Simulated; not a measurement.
SiO2 (Cristobalite):

```
Si O
1.0
     4.98200    0.00000    0.00000
     0.00000    4.98200    0.00000
     0.00000    0.00000    6.96300
Si O
4 8
Direct
  0.79897 0.20103 0.75000
  0.70103 0.70103 0.50000
  0.20103 0.79897 0.25000
  0.29897 0.29897 0.00000
  0.10347 0.23989 0.82187
  0.26011 0.60347 0.07187
  0.89653 0.76011 0.32187
  0.73989 0.39653 0.57187
  0.60347 0.26011 0.92813
  0.76011 0.89653 0.67813
  0.39653 0.73989 0.42813
  0.23989 0.10347 0.17813
```

```yaml
Program: an electronic-structure code
Task: relaxation of cell and atoms
Functional: BLYP
Dispersion: D4
Potentials_or_basis: built-in PAW
Cutoff: "420 eV (not typed: the program's choice for these potentials)"
k_mesh: 6 × 6 × 4
Occupations: fermi-dirac, width 0.05 eV
Spin: no spin polarisation
```

At the start: volume 14.40 Å³/atom.

Q: Where does the relaxation end?

A: It ends after 11 steps and the volume is 13.21 Å³/atom (-8.3 %); space group P4_12_12 (No. 92, to 0.05 Å).

Step by step:
```
step  energy change (eV)  largest force (eV/Å)  volume (Å³)
   1              0.0000                0.4123       172.82
   2             -0.0532                0.2979       174.16
   3             -0.0938                0.0904       175.13
   4             -0.1115                0.0734       173.56
   5             -0.2056                0.1741       157.36
   6             -0.2064                0.0039       161.34
   7             -0.1734                0.0046       161.34
   8             -0.1851                0.0042       159.17
   9             -0.1762                0.0041       159.17
  10             -0.1790                0.0014       158.56
  11             -0.1764                0.0014       158.56
```

Final structure:
```cif
data_structure
_symmetry_space_group_name_H-M 'P 1'
_symmetry_Int_Tables_number 1
_cell_length_a 4.8786
_cell_length_b 4.8786
_cell_length_c 6.6622
_cell_angle_alpha 90.000
_cell_angle_beta 90.000
_cell_angle_gamma 90.000
_cell_volume 158.56
loop_
_atom_site_label
_atom_site_type_symbol
_atom_site_fract_x
_atom_site_fract_y
_atom_site_fract_z
_atom_site_occupancy
Si1 Si 0.81803 0.18197 0.75000 1
Si2 Si 0.68197 0.68197 0.50000 1
Si3 Si 0.18197 0.81803 0.25000 1
Si4 Si 0.31803 0.31803 0.00000 1
O1 O 0.13901 0.23162 0.80369 1
O2 O 0.26838 0.63901 0.05369 1
O3 O 0.86099 0.76838 0.30369 1
O4 O 0.73162 0.36099 0.55369 1
O5 O 0.63901 0.26838 0.94631 1
O6 O 0.76838 0.86099 0.69631 1
O7 O 0.36099 0.73162 0.44631 1
O8 O 0.23162 0.13901 0.19631 1
```

Caveat: the plane-wave basis is chosen anew once the cell has moved, so the energies of steps on either side of that aren't comparable; the pressure holds a Pulay correction of +0.7 GPa for the finite cutoff; the PAW data sets come from PBE, with cores solved anew for the run's functional, which leaves a small shift of forces and pressure.

Time and hardware: a run of the BLYP+D4 cell relaxation behind this (12 atoms in its input) took 51 s on 4 threads of Intel Xeon Platinum 8488C (Sapphire Rapids), with a peak memory of 0.66 GiB. Command: `dft run input.yaml --threads 4 --pin off --max-ram 11264MiB --backend cpu --events-out ev --progress --plain --runs-dir out`. The host was shared, so the time is rough. The program was a development build.
